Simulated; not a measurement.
# YSi2Rh2: further runs on the relaxed cell

The task here is to estimate one member of a computed series from the others.

The COD entry's cell or inner coordinates are ideal or old and differ from later refinements, so a difference from it is no clean test against experiment.

Program: an electronic-structure code. Level of theory: DFT PBEsol, scalar-relativistic, plane waves, PAW. These are calculated values, not measurements.

**Starting point**

The structure is tetragonal, space group I4/mmm (No. 139). Conventional cell: a = 4.012 Å, b = 4.012 Å, c = 9.921 Å, α = 90.00°, β = 90.00°, γ = 90.00°. Y (site symmetry 4/mmm) has 8 Si at 3.08 Å and 8 Rh at 3.19 Å in its first shell of neighbours. Si (site symmetry 4mm) is surrounded by 4 Rh at 2.37 Å and 1 Si at 2.42 Å and 4 Y at 3.08 Å. Around Rh (site symmetry -4m2) lie 4 Si at 2.37 Å.

Structure file:

```cif
data_structure
_symmetry_space_group_name_H-M 'P 1'
_symmetry_Int_Tables_number 1
_cell_length_a 5.7144
_cell_length_b 5.7144
_cell_length_c 5.7144
_cell_angle_alpha 138.899
_cell_angle_beta 138.899
_cell_angle_gamma 59.530
_cell_volume 79.84
loop_
_atom_site_label
_atom_site_type_symbol
_atom_site_fract_x
_atom_site_fract_y
_atom_site_fract_z
_atom_site_occupancy
Y1 Y 0.00000 0.00000 0.00000 1
Si1 Si 0.37816 0.37816 0.00000 1
Si2 Si 0.62184 0.62184 0.00000 1
Rh1 Rh 0.75000 0.25000 0.50000 1
Rh2 Rh 0.25000 0.75000 0.50000 1
```

This cell was relaxed beforehand with the same method: volume 15.97 Å³/atom, gap on the mesh none (metal).

The first run:

input.yaml

```yaml
crystal:
  lattice:
    - [-1.9856901859, 1.9856901859, 4.9103786394]
    - [1.9856901859, -1.9856901859, 4.9103786394]
    - [1.9856901859, 1.9856901859, -4.9103786394]
  atoms:
    - { symbol: "Y", position: [0.0, 0.0, 0.0] }
    - { symbol: Si, position: [0.3781616218, 0.3781616218, 0.0] }
    - { symbol: Si, position: [0.6218383782, 0.6218383782, 0.0] }
    - { symbol: Rh, position: [0.75, 0.25, 0.5] }
    - { symbol: Rh, position: [0.25, 0.75, 0.5] }
basis:
  ecutwfc: 420
kpoints:
  mp_grid: { grid: [12, 12, 12] }
hamiltonian:
  xc: pbesol
scf:
  occupations: { method: gaussian, width: 0.1 }
output:
  forces: true
  stress: true
  eigenvalues: true
relax:
  adjacent_minimum: "off"
  f_tol: 0.01
  max_steps: 30
  cell: { stress_tol: 0.1, fix: [volume] }
```

Run with:

```sh
> dft run input.yaml --threads 1 --pin off --max-ram 2560MiB --backend cpu --events-out ev --progress --plain --runs-dir out
```

Steps of the session up to this table: Volume × 0.97; Volume × 1.03; Point at V/V0 = 0.94; Point at V/V0 = 1.06.

One of the session's tables, all rows but one given; the rest of the session is left out.

It belongs to the step «Energy against volume». 

```
volume (Å³/atom)  energy above the lowest point (meV/atom)  pressure (GPa)
          15.010                                      33.7           12.02
          15.489                                         ?               ?
          15.968                                       0.0            0.00
          16.447                                       7.2           -4.61
          16.926                                      26.9           -8.45
```

Q: Estimate the row for volume (Å³/atom) = 15.489 from the others.

Worked estimate for «energy above the lowest point (meV/atom)». A straight line through the neighbours (15.010, 33.7) and (15.968, 0.0) gives 33.7 + (0.0 − 33.7) × (15.489 − 15.010) / (15.968 − 15.010) = 16.8; a parabola fitted to 3 rows on both sides gives 8.8.

As computed: energy above the lowest point (meV/atom): 7.9; pressure (GPa): 5.49. In «energy above the lowest point (meV/atom)» the line misses by +8.9 and the parabola by +0.9.

Wall time of the runs with 5 atoms in the input, where recorded: PBEsol fixed-volume relaxation (4 runs), 1.9 to 2.5 min each; PBEsol cell relaxation, 2.5 min. They ran on one thread of Arm Neoverse V1. This isn't a like-for-like benchmark. The hosts were shared, so the times are rough. The program was a development build.
